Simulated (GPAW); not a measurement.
Nb3Sn:

```xyz
8
Lattice="5.2821 0.0000 0.0000 0.0000 5.2821 0.0000 0.0000 0.0000 5.2821" Properties=species:S:1:pos:R:3 pbc="T T T"
Sn    2.6410    2.6410    2.6410
Sn    0.0000    0.0000    0.0000
Nb    0.0000    2.6410    1.3205
Nb    0.0000    2.6410    3.9616
Nb    2.6410    1.3205    0.0000
Nb    3.9616    0.0000    2.6410
Nb    2.6410    3.9616    0.0000
Nb    1.3205    0.0000    2.6410
```

- Program: GPAW 26.7.0
- Task: relaxation of cell and atoms
- Functional: PBEsol
- Potentials or basis: PAW data sets generated in the run's folder for this functional
- Cutoff: 600 eV
- Basis: pw
- k mesh: 4 × 4 × 4
- Occupations: fermi-dirac, width 0.05 eV
- Spin: no spin polarisation

At the start: pressure -3.4 GPa; volume 18.42 Å³/atom.

Task: Where does the relaxation end?

Result: Over 3 steps the energy falls by 4.0 meV/atom and the volume is 18.05 Å³/atom (-2.0 %); space group Pm-3n (No. 223, to 0.05 Å).

Step by step:
```tsv
step	energy change (eV)	largest force (eV/Å)	pressure (GPa)	volume (Å³)
1	0.0000	0.0000	-3.37	147.37
2	-0.0062	0.0001	-3.03	147.07
3	-0.0321	0.0000	0.07	144.40
```

Final structure:
```cif
data_structure
_symmetry_space_group_name_H-M 'P 1'
_symmetry_Int_Tables_number 1
_cell_length_a 5.2463
_cell_length_b 5.2463
_cell_length_c 5.2463
_cell_angle_alpha 90.000
_cell_angle_beta 90.000
_cell_angle_gamma 90.000
_cell_volume 144.40
loop_
_atom_site_label
_atom_site_type_symbol
_atom_site_fract_x
_atom_site_fract_y
_atom_site_fract_z
_atom_site_occupancy
Sn1 Sn 0.50000 0.50000 0.50000 1
Sn2 Sn 0.00000 0.00000 0.00000 1
Nb1 Nb 0.00000 0.50000 0.25000 1
Nb2 Nb 0.00000 0.50000 0.75000 1
Nb3 Nb 0.50000 0.25000 0.00000 1
Nb4 Nb 0.75000 0.00000 0.50000 1
Nb5 Nb 0.50000 0.75000 0.00000 1
Nb6 Nb 0.25000 0.00000 0.50000 1
```

Caveat: the real-space grid changes only in steps as the cell moves.

Run time: the PBEsol cell relaxation behind this (8 atoms in its input) needed 3.8 min (wall time) on one thread of Arm Neoverse V2. The host was shared with other jobs, which can slow a run.
